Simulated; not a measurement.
# Al2O3 (R-3c): S in place of O

What happens around S in place of O in Al2O3 (R-3c)? The defect sits in a supercell of 40 host atoms, whose cell is held.

Program: an electronic-structure code. Level of theory: DFT PBE, scalar-relativistic, plane waves, PAW. These are calculated values, not measurements.

3 further runs of the same task are left out: 3 set aside as unsound or not needed.

## Step 1: The structure to begin with

The cell holds 40 atoms (Al16O23S): a = 7.069 Å, b = 7.069 Å, c = 7.069 Å, α = 85.73°, β = 85.73°, γ = 85.73°.

The coordinates of this cell stand in the input of its own run.

The host was relaxed before at PBE: a = 4.809 Å, b = 4.809 Å, c = 13.125 Å, α = 90.00°, β = 90.00°, γ = 120.00° (conventional cell), 8.761 Å³/atom.

Places, in fractions of the supercell: S in place of O at (0.403, 0.597, 0.750). The start keeps the symmetry of the ideal site.

## Step 2: Band edges of the host over the zone

Input file input.yaml:

```yaml
crystal:
  lattice:
    - [2.4042988063, 1.3881225631, 4.374911747]
    - [-2.4042988063, 1.3881225631, 4.374911747]
    - [0.0, -2.7762451261, 4.374911747]
  atoms:
    - { symbol: Al, position: [0.1478748935, 0.1478748935, 0.1478748935] }
    - { symbol: Al, position: [0.3521251065, 0.3521251065, 0.3521251065] }
    - { symbol: Al, position: [0.6478748935, 0.6478748935, 0.6478748935] }
    - { symbol: Al, position: [0.8521251065, 0.8521251065, 0.8521251065] }
    - { symbol: O, position: [0.9438371958, 0.5561628042, 0.25] }
    - { symbol: O, position: [0.4438371958, 0.75, 0.0561628042] }
    - { symbol: O, position: [0.5561628042, 0.25, 0.9438371958] }
    - { symbol: O, position: [0.25, 0.9438371958, 0.5561628042] }
    - { symbol: O, position: [0.75, 0.0561628042, 0.4438371958] }
    - { symbol: O, position: [0.0561628042, 0.4438371958, 0.75] }
basis:
  ecutwfc: 420
  xc_grid: 2
kpoints:
  mp_grid: { grid: [6, 6, 6] }
  band_path: { path: [VBM, CBM], npoints: 2 }
hamiltonian:
  xc: pbe
scf:
  occupations: { method: gaussian, width: 0.02 }
output:
  forces: true
  stress: true
  eigenvalues: true
```

Command:

```sh
$ dft run input.yaml --threads 8 --pin off --max-ram 16384MiB --backend cpu --events-out ev --progress --plain --runs-dir out
```

Log, cut to the lines that bear on the results:

```text
Warning: RAYON_NUM_THREADS=8 ignored (pool sized by the plan → 8); use --threads N
[...]
Pseudopotentials: kind: paw
Pseudopotential: Al, paw, valence charge 3, recommended cutoff 420 eV (normal), Al.paw
Pseudopotential: O, paw, valence charge 6, recommended cutoff 420 eV (normal), O.paw
Functional definition: PBE
[...]
Crystal: 10 atoms, lattice volume = 87.607 Å³
Basis set: ecut = 420 eV, 1707 PW (Γ), exchange–correlation on 72×72×72 points (8 copies of the dense FFT grid, shifted against one another)
Bands: 34, of which v1, the nominal top of the filled ones, is band 24 counted from 1 (23 counted from 0)
Symmetry: 12 space group operations
Space group: R-3c (ITA 167), of the structure as read, at distance tolerance 4.4e-5 Å
k-points: 32 of 216
[...]
SCF iter   1: F=—  HF=-5569.606687 eV  |F-HF|=—  |Δ(HF+E_count)|=         —  Δρ=1.68e-3  dr2=1.28e-3  ethr=1.77e-3  ⟨swp⟩=7.6  Hψ=5720  notcnv=0  defer=4
[...]
SCF iter   6: F=-5569.608871 eV  HF=-5569.608871 eV  |F-HF|=1.58e-9  |Δ(HF+E_count)|=   8.76e-9  Δρ=2.53e-6  dr2=3.11e-9  ethr=1.31e-10  ⟨swp⟩=8.1  Hψ=4922  notcnv=0
[...]
NSCF: frozen V_eff on 32 k-points
NSCF: frozen V_eff on 32 k-points
NSCF: frozen V_eff on 32 k-points
NSCF: frozen V_eff on 14 k-points
NSCF: frozen V_eff on 4 k-points
NSCF: frozen V_eff on 10 k-points
NSCF: frozen V_eff on 10 k-points
NSCF: frozen V_eff on 3 k-points
NSCF: frozen V_eff on 3 k-points
SCF converged after 6 iterations
Free energy (F): -5569.608871 eV
[...]
E sigma→0 (E₀):  -5569.608871 eV
Fermi energy:    10.283999 eV
[...]
--- Forces (eV/Å), atoms counted from 1 ---
  atom   1  Al     0.00000000    -0.00000000    -0.00417548
  atom   2  Al     0.00000000     0.00000000     0.00417548
  atom   3  Al    -0.00000000    -0.00000000    -0.00417548
  atom   4  Al    -0.00000000     0.00000000     0.00417548
  atom   5  O     -0.00205569     0.00000000     0.00000000
  atom   6  O     -0.00102785    -0.00178028     0.00000000
  atom   7  O      0.00102785     0.00178028    -0.00000000
  atom   8  O      0.00102785    -0.00178028     0.00000000
[...]
--- Stress (GPa, compression-positive) ---
        0.015939       0.000000       0.000000
        0.000000       0.015939      -0.000000
        0.000000      -0.000000      -0.008707
  P = ⅓ Tr σ = 0.0077 GPa (0.077 kbar)
--- Band table (eV; the first three rows and the last of 32) ---
[...]
```

It took 2.4 s on 8 threads of Arm Neoverse V2, shared host; peak memory 0.47 GiB.

This gives: volume 8.761 Å³/atom, pressure 0.01 GPa, mesh gap 5.85 eV.

The search over the zone gives a gap of 5.85 eV.

## Step 3: The perfect crystal in the supercell of 40 atoms

Input file input.yaml:

```yaml
crystal:
  lattice:
    - [-4.8085976127, -2.7762451261, 4.374911747]
    - [4.8085976127, -2.7762451261, 4.374911747]
    - [0.0, 5.5524902522, 4.374911747]
  atoms:
    - { symbol: Al, position: [0.1478748935, 0.1478748935, 0.1478748935] }
    - { symbol: Al, position: [0.6478748935, 0.6478748935, 0.1478748935] }
    - { symbol: Al, position: [0.6478748935, 0.1478748935, 0.6478748935] }
    - { symbol: Al, position: [0.1478748935, 0.6478748935, 0.6478748935] }
    - { symbol: Al, position: [0.3521251065, 0.3521251065, 0.3521251065] }
    - { symbol: Al, position: [0.8521251065, 0.8521251065, 0.3521251065] }
    - { symbol: Al, position: [0.8521251065, 0.3521251065, 0.8521251065] }
    - { symbol: Al, position: [0.3521251065, 0.8521251065, 0.8521251065] }
    - { symbol: Al, position: [0.6478748935, 0.6478748935, 0.6478748935] }
    - { symbol: Al, position: [0.1478748935, 0.1478748935, 0.6478748935] }
    - { symbol: Al, position: [0.1478748935, 0.6478748935, 0.1478748935] }
    - { symbol: Al, position: [0.6478748935, 0.1478748935, 0.1478748935] }
    - { symbol: Al, position: [0.8521251065, 0.8521251065, 0.8521251065] }
    - { symbol: Al, position: [0.3521251065, 0.3521251065, 0.8521251065] }
    - { symbol: Al, position: [0.3521251065, 0.8521251065, 0.3521251065] }
    - { symbol: Al, position: [0.8521251065, 0.3521251065, 0.3521251065] }
    - { symbol: O, position: [0.4030814021, 0.5969185979, 0.75] }
    - { symbol: O, position: [0.9030814021, 0.0969185979, 0.75] }
    - { symbol: O, position: [0.9030814021, 0.5969185979, 0.25] }
    - { symbol: O, position: [0.4030814021, 0.0969185979, 0.25] }
    - { symbol: O, position: [0.4030814021, 0.25, 0.5969185979] }
    - { symbol: O, position: [0.9030814021, 0.75, 0.5969185979] }
    - { symbol: O, position: [0.9030814021, 0.25, 0.0969185979] }
    - { symbol: O, position: [0.4030814021, 0.75, 0.0969185979] }
    - { symbol: O, position: [0.5969185979, 0.75, 0.4030814021] }
    - { symbol: O, position: [0.0969185979, 0.25, 0.4030814021] }
    - { symbol: O, position: [0.0969185979, 0.75, 0.9030814021] }
    - { symbol: O, position: [0.5969185979, 0.25, 0.9030814021] }
    - { symbol: O, position: [0.75, 0.4030814021, 0.5969185979] }
    - { symbol: O, position: [0.25, 0.9030814021, 0.5969185979] }
    - { symbol: O, position: [0.25, 0.4030814021, 0.0969185979] }
    - { symbol: O, position: [0.75, 0.9030814021, 0.0969185979] }
    - { symbol: O, position: [0.25, 0.5969185979, 0.4030814021] }
    - { symbol: O, position: [0.75, 0.0969185979, 0.4030814021] }
    - { symbol: O, position: [0.75, 0.5969185979, 0.9030814021] }
    - { symbol: O, position: [0.25, 0.0969185979, 0.9030814021] }
    - { symbol: O, position: [0.5969185979, 0.4030814021, 0.25] }
    - { symbol: O, position: [0.0969185979, 0.9030814021, 0.25] }
    - { symbol: O, position: [0.0969185979, 0.4030814021, 0.75] }
    - { symbol: O, position: [0.5969185979, 0.9030814021, 0.75] }
basis:
  ecutwfc: 420
  xc_grid: 2
kpoints:
  mp_grid: { grid: [2, 2, 2], shift: [0.5, 0.5, 0.5] }
hamiltonian:
  xc: pbe
scf:
  occupations: { method: gaussian, width: 0.02 }
output:
  forces: true
  stress: true
  eigenvalues: true
```

Command:

```sh
$ dft run input.yaml --threads 8 --pin off --max-ram 16384MiB --backend cpu --events-out ev --progress --plain --runs-dir out
```

Log, cut to the lines that bear on the results:

```text
Warning: RAYON_NUM_THREADS=8 ignored (pool sized by the plan → 8); use --threads N
[...]
Pseudopotentials: kind: paw
Pseudopotential: Al, paw, valence charge 3, recommended cutoff 420 eV (normal), Al.paw
Pseudopotential: O, paw, valence charge 6, recommended cutoff 420 eV (normal), O.paw
Functional definition: PBE
[...]
Crystal: 40 atoms, lattice volume = 350.426 Å³
Basis set: ecut = 420 eV, 6831 PW (Γ), exchange–correlation on 96×96×96 points (8 copies of the dense FFT grid, shifted against one another)
Bands: 136, of which v1, the nominal top of the filled ones, is band 96 counted from 1 (95 counted from 0)
Symmetry: 48 space group operations
Space group: R-3c (ITA 167), of the structure as read, at distance tolerance 7.1e-5 Å
k-points: 2 of 8
[...]
SCF iter   1: F=—  HF=-22278.426144 eV  |F-HF|=—  |Δ(HF+E_count)|=         —  Δρ=1.67e-3  dr2=5.01e-3  ethr=1.77e-3  ⟨swp⟩=7.0  Hψ=1290  notcnv=0  defer=26
[...]
SCF iter   6: F=-22278.434019 eV  HF=-22278.434019 eV  |F-HF|=5.45e-9  |Δ(HF+E_count)|=   1.37e-7  Δρ=2.00e-6  dr2=8.86e-9  ethr=5.21e-11  ⟨swp⟩=11.5  Hψ=970  notcnv=0
[...]
SCF converged after 6 iterations
Free energy (F): -22278.434019 eV
[...]
E sigma→0 (E₀):  -22278.434019 eV
Fermi energy:    10.736900 eV
[...]
--- Forces (eV/Å), atoms counted from 1 ---
  atom   1  Al    -0.00000000     0.00000000    -0.00437425
  atom   2  Al    -0.00000000    -0.00000000    -0.00437425
  atom   3  Al    -0.00000000    -0.00000000    -0.00437425
  atom   4  Al    -0.00000000     0.00000000    -0.00437425
  atom   5  Al    -0.00000000     0.00000000     0.00437425
  atom   6  Al    -0.00000000     0.00000000     0.00437425
  atom   7  Al    -0.00000000     0.00000000     0.00437425
  atom   8  Al     0.00000000     0.00000000     0.00437425
[...]
--- Stress (GPa, compression-positive) ---
        0.019497       0.000000       0.000000
        0.000000       0.019497      -0.000000
        0.000000      -0.000000       0.000491
  P = ⅓ Tr σ = 0.0132 GPa (0.132 kbar)
--- Band table (eV) ---
[...]
```

It took 1.2 s on 8 threads of Arm Neoverse V2, shared host; peak memory 0.76 GiB.

This gives: volume 8.761 Å³/atom, pressure 0.01 GPa, gap on the mesh 6.95 eV.

## Step 4: Charge 0, atoms relaxed

Edit input.yaml of step 3 so:

```diff
@@ -22,3 +22,3 @@
     - { symbol: Al, position: [0.8521251065, 0.3521251065, 0.3521251065] }
-    - { symbol: O, position: [0.4030814021, 0.5969185979, 0.75] }
+    - { symbol: S, position: [0.4030814021, 0.5969185979, 0.75] }
     - { symbol: O, position: [0.9030814021, 0.0969185979, 0.75] }
@@ -46,2 +46,18 @@
     - { symbol: O, position: [0.5969185979, 0.9030814021, 0.75] }
+  host:
+    lattice:
+      - [2.4042988063, 1.3881225631, 4.374911747]
+      - [-2.4042988063, 1.3881225631, 4.374911747]
+      - [0.0, -2.7762451261, 4.374911747]
+    atoms:
+      - { symbol: Al, position: [0.1478748935, 0.1478748935, 0.1478748935] }
+      - { symbol: Al, position: [0.3521251065, 0.3521251065, 0.3521251065] }
+      - { symbol: Al, position: [0.6478748935, 0.6478748935, 0.6478748935] }
+      - { symbol: Al, position: [0.8521251065, 0.8521251065, 0.8521251065] }
+      - { symbol: O, position: [0.9438371958, 0.5561628042, 0.25] }
+      - { symbol: O, position: [0.4438371958, 0.75, 0.0561628042] }
+      - { symbol: O, position: [0.5561628042, 0.25, 0.9438371958] }
+      - { symbol: O, position: [0.25, 0.9438371958, 0.5561628042] }
+      - { symbol: O, position: [0.75, 0.0561628042, 0.4438371958] }
+      - { symbol: O, position: [0.0561628042, 0.4438371958, 0.75] }
 basis:
@@ -57,3 +73,12 @@
   forces: true
-  stress: true
+  stress: false
   eigenvalues: true
+  charged_corrections: { defect_position: [0.4030814, 0.5969186, 0.75] }
+  write_density: true
+  write_potential: true
+  elf: true
+  volumetric_format: npy
+relax:
+  adjacent_minimum: "off"
+  f_tol: 0.03
+  max_steps: 40
```

Command:

```sh
$ dft run input.yaml --threads 8 --pin off --max-ram 16384MiB --backend cpu --events-out ev --progress --plain --runs-dir out
```

Log, cut to the lines that bear on the results:

```text
Warning: RAYON_NUM_THREADS=8 ignored (pool sized by the plan → 8); use --threads N
[...]
Pseudopotentials: kind: paw
Pseudopotential: Al, paw, valence charge 3, recommended cutoff 420 eV (normal), Al.paw
Pseudopotential: S, paw, valence charge 6, recommended cutoff 420 eV (normal), S.paw
Pseudopotential: O, paw, valence charge 6, recommended cutoff 420 eV (normal), O.paw
Functional definition: PBE
[...]
Crystal: 40 atoms, lattice volume = 350.426 Å³
Basis set: ecut = 420 eV, 6831 PW (Γ), exchange–correlation on 96×96×96 points (8 copies of the dense FFT grid, shifted against one another)
Bands: 136, of which v1, the nominal top of the filled ones, is band 96 counted from 1 (95 counted from 0)
Symmetry: 2 space group operations
Space group: C2 (ITA 5), of the structure as read, at distance tolerance 7.1e-5 Å
k-points: 3 of 8 (time reversal used)
[...]
SCF iter   1: F=—  HF=-22605.795179 eV  |F-HF|=—  |Δ(HF+E_count)|=         —  Δρ=4.01e-3  dr2=1.52e-1  ethr=1.77e-3  ⟨swp⟩=7.0  Hψ=1971  notcnv=0  defer=54
[...]
relax step   1: F+E_penalty+E_count = -22605.74046248 eV  Δ(F+E_penalty+E_count) = +0.000e0 eV  max|allowed force component| = 7.091e0 eV/Å  Δτ_max = 0.0000 Å  (6 SCF iters, dr2 threshold 2.25e-5 eV, accepted)
[...]
relax step   4: F+E_penalty+E_count = -22608.23790633 eV  Δ(F+E_penalty+E_count) = +5.744e-1 eV  max|allowed force component| = 1.137e0 eV/Å  Δτ_max = 0.1452 Å  (6 SCF iters, dr2 threshold 1.38e-5 eV, rejected (line search))
[...]
relax step   5: F+E_penalty+E_count = -22608.88906036 eV  Δ(F+E_penalty+E_count) = -7.675e-2 eV  max|allowed force component| = 5.720e-2 eV/Å  Δτ_max = 0.0483 Å  (8 SCF iters, accepted)
[...]
SCF iter   5: F=-22608.889893 eV  HF=-22608.889893 eV  |F-HF|=5.29e-8  |Δ(HF+E_count)|=   9.37e-9  Δρ=5.78e-6  dr2=8.83e-8  ethr=5.21e-11  ⟨swp⟩=15.0  Hψ=3115  notcnv=0
[...]
```

[end of part 1 of 2]
